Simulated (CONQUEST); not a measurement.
Crystal: Al.

```
CELL_PARAMETERS angstrom
2.86351 0.00000 0.00000
0.00000 2.86351 0.00000
0.00000 0.00000 4.04961
ATOMIC_POSITIONS crystal
Al 0.00000 0.00000 0.00000
Al 0.50000 0.50000 0.50000
```

Base run:

```yaml
Program: CONQUEST 1.3
Functional: PBE
Potentials_or_basis: PseudoDojo NC PBE, SZP, grid cutoff 120 Ha
k_mesh: 9 × 9 × 7
Occupations: fermi-dirac, width 0.05 eV
Spin: no spin polarisation
```

Its results: band gap on the k mesh none (metal or under the smearing width); pressure 6.7 GPa.

Question: The run is repeated on the same cell with these changes: potentials or basis from PseudoDojo NC PBE, SZP, grid cutoff 120 Ha to PseudoDojo NC PBE, DZP, grid cutoff 120 Ha. What comes out?

Answer: Band gap on the k mesh none (metal or under the smearing width); pressure 0.2 GPa.

Caveats: the basis of atomic orbitals isn't converged, which shifts pressures, moduli and gaps; the run breaks the cell's symmetry a little; the atomic basis is small (some runs).

Of two timed runs behind this (PBE single point), the shorter took 28 s of wall time and the longer 44 s, on one thread of Intel Xeon Platinum 8375C (Ice Lake) or Intel Xeon Platinum 8488C (Sapphire Rapids). Launch command: `Conquest`. The hosts were shared, so the times are rough.
